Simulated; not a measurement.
Input and command of a calculation (plane waves; scalar-relativistic PAW potentials unless the input names others):

```yaml
crystal:
  lattice:
    - [0.0, 3.9173843979, 3.9173843979]
    - [3.9173843979, 0.0, 3.9173843979]
    - [3.9173843979, 3.9173843979, 0.0]
  atoms:
    - { symbol: K, position: [0.75, 0.75, 0.75] }
    - { symbol: K, position: [0.25, 0.25, 0.25] }
    - { symbol: Li, position: [0.5, 0.5, 0.5] }
    - { symbol: Al, position: [0.0, 0.0, 0.0] }
    - { symbol: H, position: [0.7717771641, 0.2282228359, 0.2282228359] }
    - { symbol: H, position: [0.7717771641, 0.2282228359, 0.7717771641] }
    - { symbol: H, position: [0.2282228359, 0.7717771641, 0.7717771641] }
    - { symbol: H, position: [0.2282228359, 0.7717771641, 0.2282228359] }
    - { symbol: H, position: [0.2282228359, 0.2282228359, 0.7717771641] }
    - { symbol: H, position: [0.7717771641, 0.7717771641, 0.2282228359] }
basis:
  ecutwfc: 420
kpoints:
  mp_grid: { grid: [6, 6, 6] }
hamiltonian:
  xc: pbe
scf:
  occupations: { method: gaussian, width: 0.02 }
  max_iter: "yes please"
output:
  forces: true
  eigenvalues: true
  stress: true
```

```bash
dft run input.yaml --threads 2 --pin off --max-ram 5120MiB --backend cpu --events-out ev --progress --plain --runs-dir out
```

Q: What is wrong with this input?

A: The program refuses it, because of a value of the wrong type (scf.max_iter: not typed → "yes please"). Without that key it is accepted.

Abridged log:
```
Error: YAML parse error: error: line 25 column 13: invalid u64
  --> <input>:25:13
   |
23 | scf:
24 |   occupations: { method: gaussian, width: 0.02 }
25 |   max_iter: "yes please"
   |             ^ invalid u64
26 | output:
27 |   forces: true
   |
```